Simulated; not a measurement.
Method: DFT, PBE, all-electron PAW with datasets made for the crystal, scalar-relativistic.

Fixed geometries (conventional cell, sites, source; prototypes and MP cells may be hypothetical) and settings:

KNiF3: Pm-3m, a = 4.00 Å, b = 4.00 Å, c = 4.00 Å, α = 90.00°, β = 90.00°, γ = 90.00°; K 1a (0.000 0.000 0.000), Ni 1b (0.500 0.500 0.500), F 3c (0.500 0.500 0.000); COD 5910032, reported, may be off; 7×7×7 k mesh, smearing 0.05 eV, cell moment 2.0 μB from parallel starts
CsHgF3: Pm-3m, a = 4.57 Å, b = 4.57 Å, c = 4.57 Å, α = 90.00°, β = 90.00°, γ = 90.00°; Cs 1a (0.000 0.000 0.000), Hg 1b (0.500 0.500 0.500), F 3c (0.000 0.500 0.500); COD 1527533, reported; 5×5×5 k mesh, smearing 0.03 eV, no spin
KMgF3: Pm-3m, a = 3.99 Å, b = 3.99 Å, c = 3.99 Å, α = 90.00°, β = 90.00°, γ = 90.00°; K 1b (0.500 0.500 0.500), Mg 1a (0.000 0.000 0.000), F 3d (0.500 0.000 0.000); COD 9006363, reported; 6×6×6 k mesh, smearing 0.03 eV, no spin
KMnF3: Pm-3m, a = 4.19 Å, b = 4.19 Å, c = 4.19 Å, α = 90.00°, β = 90.00°, γ = 90.00°; K 1b (0.500 0.500 0.500), Mn 1a (0.000 0.000 0.000), F 3d (0.500 0.000 0.000); COD 2102561, measured; 7×7×7 k mesh, smearing 0.05 eV, cell moment 5.0 μB from parallel starts

Small gradients in metals are mesh-sensitive.

Spin–orbit coupling is left out, though it moves levels of the heavy atoms by tenths of an eV or more.

Task: Order by Vzz at F, lowest value first.
A. KMnF3 (Pm-3m)
B. KMgF3 (Pm-3m)
C. CsHgF3 (Pm-3m)
D. KNiF3 (Pm-3m)

Result: B (4.62×10²¹ V/m²), A (6.21×10²¹ V/m²), D (12.05×10²¹ V/m²), C (12.66×10²¹ V/m²).

Time and hardware: 4 timed runs behind this (inputs of 5 atoms) took 16 to 46 s of wall time each, on 2 threads (processor not recorded). The program was a development build.
